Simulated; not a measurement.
**TiFe: frozen-core PAW against all-electron methods**

```yaml
crystal:
  lattice:
    - [2.97600, 0.00000, 0.00000]
    - [0.00000, 2.97600, 0.00000]
    - [0.00000, 0.00000, 2.97600]
  atoms:
    - { symbol: Ti, position: [0.50000, 0.50000, 0.50000] }
    - { symbol: Fe, position: [0.00000, 0.00000, 0.00000] }
```

Atom numbers follow the list: Ti1, Fe2.

The cell comes from COD entry 1522778, which wasn't checked; take it as a given geometry.

All numbers are computed: DFT, PBEsol, PAW with the program's default frozen-core files, scalar-relativistic; DFT, PBEsol, all-electron LAPW, scalar-relativistic.

For PAW: a Γ-centred 12×12×12 k mesh, Fermi–Dirac smearing of 0.08 eV, cutoff 420 eV, spin-polarised from start moments Fe2 3 μB (the moments died away, and the run ended non-magnetic); the PAW files were made with PBE, and the program remakes their frozen cores for this functional. LAPW targets a basis error of 1 meV/atom. The runs share mesh, smearing and spin set-up. Plane-wave (PAW) pressures include the program's estimate of the Pulay term.

Stress and pressure are positive in compression.

Levels count from the Fermi level.

```tsv
quantity	PAW	LAPW
pressure (GPa)	-11.25	-11.30
highest filled level at X (eV)	-0.358	-0.359
lowest empty level at X (eV)	0.863	0.863
highest filled level at R (eV)	-1.809	-1.809
lowest empty level at R (eV)	0.126	0.127
highest filled level at Γ (eV)	-0.900	-0.900
lowest empty level at Γ (eV)	1.304	1.304
```

Run times: of two timed runs behind this (inputs of 2 atoms), the shorter took 7.6 s of wall time and the longer 32 s, on one thread (processor not recorded). The program was a development build.
